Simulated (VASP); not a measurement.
The system is PrSb.

```
Sb Pr
1.0
     0.00000    3.18050    3.18050
     3.18050    0.00000    3.18050
     3.18050    3.18050    0.00000
Sb Pr
1 1
Direct
  0.50000 0.50000 0.50000
  0.00000 0.00000 0.00000
```

Base run:

* Program: VASP 6.6.1
* Functional: PBE
* Potentials or basis: VASP PAW PBE potentials, release 64 (Sb, Pr)
* Cutoff: 520 eV
* k mesh: 7 × 7 × 7
* Occupations: gaussian, width 0.1 eV
* Spin: collinear spin, typed start
* Starting moments: [0.0, 3.03] μB
* Fixed moment: 3.03 μB
* Hubbard terms: Pr f U = 4.6 eV

Its results: pressure 4.1 GPa; site moments Sb +0.11; Pr +2.38 μB.

Task: The run is repeated on the same cell with these changes: fixed moment from 3.03 μB to 4.04 μB; moments at the start from [0.0, 3.03] to [0.0, 4.04]. What comes out?

Result: Pressure 5.6 GPa; site moments Sb +0.30; Pr +2.65 μB.

Caveats: the magnetic or orbital state may not be the lowest; the total moment is fixed, so each spin has its own Fermi level.

Run times: of two timed runs behind this (PBE+U single point; inputs of 2 atoms), the shorter needed 90 s of wall time and the longer 1.7 min, on one MPI rank of Intel Xeon Platinum 8488C (Sapphire Rapids). Launch command: `mpirun -np 1 vasp_std > vasp.out`. The hosts were shared, so the times are rough.
